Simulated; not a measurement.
A 20-atom cell of As2O3 (Fd-3m) from a materials database, relaxed with r2SCAN+rVV10. Space group Fd-3m (No. 227), cubic; conventional cell a = 10.922 Å, 16.29 Å³ an atom. Around As lie 3 O at 1.80 Å; around O lie 2 As at 1.80 Å.

The questions ask for values computed with an electronic-structure code on this geometry. Calculated for a static, non-magnetic cell.

Given (4×4×4 mesh): The PBE gap is indirect, 4.17 eV (X to Γ–X (0.30 of the way from Γ)), below the direct gap of 4.22 eV at Γ–X (0.50 of the way from Γ).

(1) Estimate the gap with PBE+SOC on 4×4×4.

(2) Estimate the gap with PBE0 on 2×2×2.

(3) Order these levels by the gap that they give, smallest first.
A. PBE0
B. HSE06
C. PBE
D. r2SCAN

(4) How strongly does the crystal screen a field with clamped ions (r2SCAN)?

(5) What do these levels agree on?

## Answers

(1) With PBE+SOC the valence top lies at X and the conduction bottom at Γ–X (0.33 of the way from Γ), 4.16 eV higher; the smallest vertical gap, at Γ–X (0.50 of the way from Γ), is 4.20 eV. The gap differs by -0.01 eV from PBE's.

(2) With PBE0 the valence top lies at X and the conduction bottom at Γ–X (0.33 of the way from Γ), 6.15 eV higher; the smallest vertical gap, at Γ–X (0.50 of the way from Γ), is 6.23 eV. The gap differs by +1.98 eV from PBE's.

(3) C (4.17 eV), D (4.56 eV), B (5.40 eV), A (6.15 eV).

(4) The clamped-ion dielectric constant comes out as 3.22 in all directions. Born charges, averaged over directions: As +2.43, O -1.62 e. The program notes that the ground state's band table doesn't vouch for all the bands that the response reads.

(5) r2SCAN covers 32 % of the step from PBE to HSE06. For gaps to 0.1 eV, spin-orbit coupling (up to 0.02 eV here) can be left out. Among these functionals the gap stays indirect.

Only the levels marked +SOC include spin-orbit coupling.

Where an edge lies off the special points, it is a point of the mesh or the k point where a search put PBE's edge or least direct gap, reused for the other functionals, whose own edges may lie a little apart; PBE's own value is read along its path and can be a few hundredths of an eV high.

The meshes of the hybrids are coarse, so their gaps aren't converged to the digits shown.

Run times: 8 timed runs behind this (inputs of 20 atoms) needed 3.3 to 49 s of wall time each (median 13 s), on one NVIDIA H100 GPU, with 2 threads of AMD EPYC 7R13 (Zen 3). Of these: PBE band structure, 3.3 s; r2SCAN single point, 3.9 s; r2SCAN+rVV10 relaxation, 14 s; PBE0 single point, 45 s; HSE06 single point, 49 s. The times give a sense of scale, and aren't a controlled comparison. The hosts were shared, and the program was a development build.
